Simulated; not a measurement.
Field gradients at the nuclei in K2PbS2O8

The cell is a computed structure from the Materials Project (it need not be an observed phase), atoms as given.

```cif
data_K2PbS2O8
_symmetry_space_group_name_H-M 'R-3m:H'
_symmetry_Int_Tables_number 166
_cell_length_a 5.5934
_cell_length_b 5.5934
_cell_length_c 21.2514
_cell_angle_alpha 90.000
_cell_angle_beta 90.000
_cell_angle_gamma 120.000
loop_
_atom_site_label
_atom_site_type_symbol
_atom_site_symmetry_multiplicity
_atom_site_Wyckoff_symbol
_atom_site_fract_x
_atom_site_fract_y
_atom_site_fract_z
K K 6 c 0.0000 0.0000 0.7963
Pb Pb 3 a 0.0000 0.0000 0.0000
S S 6 c 0.0000 0.0000 0.5991
O6 O 18 h 0.1458 0.2917 0.5749
O11 O 6 c 0.0000 0.0000 0.3313
```

One atom of each set is listed; the run and its k-mesh use a cell of 13 atoms with edges of 7.79, 7.79, 7.79 Å.

Computed with an electronic-structure code: DFT, r2SCAN, plane waves and PAW, scalar-relativistic, 500 eV cutoff, Γ-centred 5×5×5 k-points, Fermi–Dirac smearing 0.02 eV.

Conventions: |V_zz| ≥ |V_yy| ≥ |V_xx|, η = (V_xx − V_yy)/V_zz, C_Q = eQV_zz/h.

⁴¹K: I = 3/2, Q = 73.40 mb; 33S: I = 3/2, Q = -69.40 mb; 17O: I = 5/2, Q = -25.58 mb. Quadrupole moments are those of Pyykkö's year-2017 table.

Task: What field gradients does the calculation give at each kind of site?

Result: 

```csv
site,atoms,first shell,V_zz (10²¹ V/m²),η,C_Q (MHz)
K,2,10 O at 2.71–2.99 Å,-0.23,0.00,-0.407
Pb,1,6 O at 2.67 Å,-14.43,0.00,–
S,2,4 O at 1.48–1.50 Å,-0.82,0.00,1.37
O6,6,"1 S at 1.50 Å; also 1 Pb at 2.67 Å, 3 K at 2.92–2.99 Å",13.85,0.09,-8.57
O11,2,"1 S at 1.48 Å; also 1 K at 2.71 Å, 3 Pb at 3.23 Å",13.46,0.00,-8.33
```

An axis of threefold or higher order runs through K, Pb, S and O11, so V_zz lies along it and η is zero. At O6 V_zz points along its bond to S (within 3°).

Pb has no stable isotope with a ground-state quadrupole moment in the table, so no C_Q is given.

The largest force is 0.5 eV/Å, so the atoms aren't at the calculated equilibrium and relaxing them would move these values. Spin–orbit coupling is left out, which by the program's warning shifts gradients at and beside Pb by some per cent, and by up to a factor of two.

Hardware: 1 thread of Arm Neoverse V1 (aarch64; 8 cores open to the job, memory cap 2.5 GiB, no GPU), a shared host with a load of 0.8 a core. Wall time 54 s, CPU time 54 s, peak memory 1.5 GiB.
